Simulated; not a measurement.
# EuS (rocksalt structure)

**What was measured.** From “The Influence of Yb Doping and Sintering Conditions on the Magnetocaloric and Mechanical Properties of EuS”, 2022, pmc:9457925, for a ceramic of EuS: lattice constant a 5.9691 Å.

From “Crystal-field mediated electronic transitions of EuS up to 35 GPa”, 2022, pmc:8786971, for a bulk crystal of EuS: bulk modulus 61.5 ± 0.5 GPa.

Computed with an electronic-structure code (plane waves, PAW, 420 eV cutoff): PBE+U (U_eff = 6 eV on Eu 4f), scalar-relativistic, collinear spin, 8×8×8 k-mesh, Gaussian smearing of 0.05 eV. The datasets are the program's generated set soft_2.

Space group Fm-3m (No. 225). a = 5.985 Å, b = 5.985 Å, c = 5.985 Å, α = 90.00°, β = 90.00°, γ = 90.00°
```json
{"atom": "Eu", "site": "4b", "symmetry": "m-3m", "x": "0.5000", "y": "0.0000", "z": "0.0000"}
{"atom": "S", "site": "4a", "symmetry": "m-3m", "x": "0.0000", "y": "0.0000", "z": "0.0000"}
```

The compound is reported in the structure type of the start.

Magnetic state: ferromagnetic, site spin moments Eu 6.87; S -0.06 μB.

The cell above was scaled in volume, its shape and atoms being fixed by the lattice's symmetry. Energies are counted from the cell above.

Cell and atoms are those of this level's equilibrium.

| V (Å³/atom) | ΔE (meV/atom) | P from the stress (GPa) |
| --- | --- | --- |
| 25.321 | 14.08 | 3.18 |
| 25.723 | 7.31 | 2.23 |
| 26.259 | 1.81 | 1.08 |
| 26.795 | 0.00 | 0.03 |
| 27.331 | 1.48 | -0.91 |
| 27.866 | 5.95 | -1.75 |
| 28.670 | 17.63 | -2.88 |
| 29.474 | 34.53 | -3.84 |

Task: Do the energies and the pressures agree? Compare −ΔE/ΔV between neighbouring points (1 meV/Å³ = 0.1602 GPa) with the mean of their pressures.

Result: 
| interval (Å³/atom) | −ΔE/ΔV (GPa) | mean P (GPa) |
| --- | --- | --- |
| 25.32 to 25.72 | 2.7 | 2.7 |
| 25.72 to 26.26 | 1.6 | 1.7 |
| 26.26 to 26.79 | 0.5 | 0.6 |
| 26.79 to 27.33 | -0.4 | -0.4 |
| 27.33 to 27.87 | -1.3 | -1.3 |
| 27.87 to 28.67 | -2.3 | -2.3 |
| 28.67 to 29.47 | -3.4 | -3.4 |
They differ by 0.01 GPa at most.

Task: What do the two routes give for V0, B0 and B0′?

Result: A third-order Birch–Murnaghan fit of the energies: V0 = 26.81 Å³/atom, B0 = 49 GPa, B0′ = 4.1. A polynomial of P in ln V, with B = −dP/d ln V at P = 0: V0 = 26.81 Å³/atom, B0 = 49 GPa, B0′ = 4.1.

B0·V0 = 49.3 GPa × 26.81 Å³ = 8.25 eV/atom sets the scale: near the minimum ΔE ≈ ½ B0 V0 x², with x = V/V0 − 1, and a pressure of 0.5 GPa squeezes the volume by about 1 %. At the ends of the curve: x = −5.6 % predicts 12.8 meV/atom and the run gives 14.1; x = +9.9 % predicts 40.6 meV/atom and the run gives 34.5. The lopsidedness is anharmonic: atoms resist being pushed together more than being pulled apart.

**Against experiment.** Measured lattice constant a of EuS: 5.9691 Å (ceramic; “The Influence of Yb Doping and Sintering Conditions on the Magnetocaloric and Mechanical Properties of EuS”, 2022, pmc:9457925). This calculation gives 5.985 Å (+0.3 %). The calculation is for a static lattice, without zero-point motion or thermal expansion. Against the measured bulk modulus of EuS, 61.5 GPa (quoted in “Crystal-field mediated electronic transitions of EuS up to 35 GPa”, 2022, pmc:8786971), the calculated 49 GPa is off by -19.8 %.

These numbers lack spin–orbit coupling. The run wasn't fully tested for a lower electronic state. Site moments are of spin, integrated over atomic spheres.

Timing: 8 of the runs behind this (inputs of 2 atoms) took 2 to 5.3 s of wall time each (median 2 s), on 4 threads of Arm Neoverse V2. Launch command: `dft run input.yaml --threads 4 --pin off --max-ram 7168MiB --backend cpu --events-out ev --progress --plain --runs-dir out`. The hosts were shared with other jobs. The program was a development build.
